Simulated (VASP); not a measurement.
Crystal: HfB.

```xyz
4
Lattice="0.1739 -2.3069 -1.9679 0.0400 2.4547 -2.1156 5.0149 -0.1338 -0.2139" Properties=species:S:1:pos:R:3 pbc="T T T"
Hf    5.1102   -0.0534   -2.2584
Hf    2.5499    2.3683   -2.2231
B     2.6256    0.0209   -2.1439
B     5.0130   -0.1350   -0.2156
```

The cell isn't the ideal one: cell sheared at random, sigma 0.06, atoms nudged by 0.01 Å.

| Quantity | Value |
| --- | --- |
| Program | VASP 6.6.1 |
| Task | relaxation of cell and atoms |
| Functional | revTPSS |
| Potentials or basis | VASP PAW PBE potentials, release 64 (Hf_pv, B) |
| Cutoff | 600 eV |
| k mesh | 7 × 6 × 5 |
| Occupations | gaussian, width 0.05 eV |
| Spin | no spin polarisation |

At the start: pressure 37.7 GPa; volume 12.14 Å³/atom.

Where does the relaxation end?

Over 15 steps the energy falls by 656.2 meV/atom and the volume is 13.80 Å³/atom (+13.7 %); space group Fm-3m (No. 225, to 0.05 Å).

Step by step:
| step | energy change (eV) | largest force (eV/Å) | pressure (GPa) | volume (Å³) |
| --- | --- | --- | --- | --- |
| 1 | 0.0000 | 0.3062 | 37.69 | 48.55 |
| 2 | -0.9330 | 0.1115 | -24.63 | 69.57 |
| 3 | -2.3306 | 0.1711 | -9.87 | 58.89 |
| 4 | -2.3401 | 0.1789 | -8.32 | 58.32 |
| 5 | -2.3408 | 0.1816 | -7.75 | 58.12 |
| 6 | -2.5237 | 0.1258 | 4.73 | 53.90 |
| 7 | -2.5484 | 0.1482 | 1.04 | 54.91 |
| 8 | -2.6055 | 0.0293 | 0.99 | 54.91 |
| 9 | -2.6189 | 0.0965 | 1.11 | 54.87 |
| 10 | -2.6191 | 0.1088 | 1.14 | 54.87 |
| 11 | -2.6216 | 0.0176 | -1.39 | 55.63 |
| 12 | -2.6242 | 0.0441 | -0.36 | 55.31 |
| 13 | -2.6246 | 0.0076 | 0.22 | 55.13 |
| 14 | -2.6246 | 0.0116 | 0.12 | 55.16 |
| 15 | -2.6248 | 0.0089 | 0.03 | 55.19 |

Final structure:
```
CELL_PARAMETERS angstrom
-0.01209 -2.40163 -2.39175
-0.00549 2.40273 -2.41189
4.78286 0.00040 -0.02342
ATOMIC_POSITIONS crystal
Hf 0.50000 0.50013 0.99993
Hf 0.00002 0.99983 0.50003
B 0.49990 0.49994 0.50007
B 0.00008 0.00011 0.99996
```

Caveat: the PAW data sets were made with another functional, which shifts forces and pressure a little.

Cost: the revTPSS cell relaxation behind this (4 atoms in its input) took 47 min of wall time on one MPI rank of Intel Xeon Platinum 8259CL (Skylake/Cascade Lake). Command: `mpirun -np 1 vasp_std > vasp.out`. The host was shared, so the time is rough.
